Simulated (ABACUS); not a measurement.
**Ta2C under changes of volume**

One of the cells (13.774 Å³/atom); the others are scaled copies at fixed shape and fractional positions:

```
CELL_PARAMETERS angstrom
3.10590 0.00000 0.00000
-1.55295 2.68979 0.00000
0.00000 0.00000 4.94640
ATOMIC_POSITIONS crystal
Ta 0.66667 0.33333 0.74799
Ta 0.33333 0.66667 0.25201
C 0.00000 0.00000 0.00000
```

```yaml
Program: ABACUS 3.10.1
Functional: PBE
Potentials_or_basis: PseudoDojo NC SR 0.4.1 PBE standard
Cutoff: 1116 eV
Density_cutoff: 4463 eV
Basis: plane waves
k_mesh: 10 × 10 × 6
Occupations: fermi-dirac, width 0.05 eV
Spin: no spin polarisation
```

```tsv
volume (Å³/atom)	energy over the lowest point (meV/atom)	pressure (GPa)	largest force (eV/Å)
12.948	72.05	24.2	0.800
13.223	36.85	16.8	0.584
13.499	13.88	10.0	0.386
13.774	1.96	3.9	0.209
14.050	0.00	-1.6	0.041
14.325	?	?	?
14.601	22.25	-11.1	0.257
```

Task: What does the run at 14.325 Å³/atom give?

Result: Energy over the lowest point 7.05 meV/atom; pressure -6.6 GPa; largest force 0.114 eV/Å.

Worked out: A Birch-Murnaghan fit of order 3 (a polynomial in V^(-2/3)) to the other rows has its minimum at 13.97 Å³/atom with B0 = V·E''(V) = 273 GPa and B' = 4.2 at fixed shape and positions, which overstates the stiffness. It gives 7.05 meV/atom at 14.325 Å³/atom, against the run's 7.05, and -dE/dV = -6.5 GPa, against -6.6.

Energies are extrapolated to zero smearing.

Caveats: there are fewer bands than atomic start orbitals, so a level may be missed at k points of high symmetry.

Time and hardware: 7 timed runs behind this (PBE equation of state; inputs of 3 atoms) took 17 to 21 s of wall time each (median 20 s), on 4 MPI ranks of Intel Xeon Platinum 8581C (Emerald Rapids). Launch command: `OMP_NUM_THREADS=1 mpirun -np 4 abacus > log`. The hosts were shared with other jobs, which can slow a run.
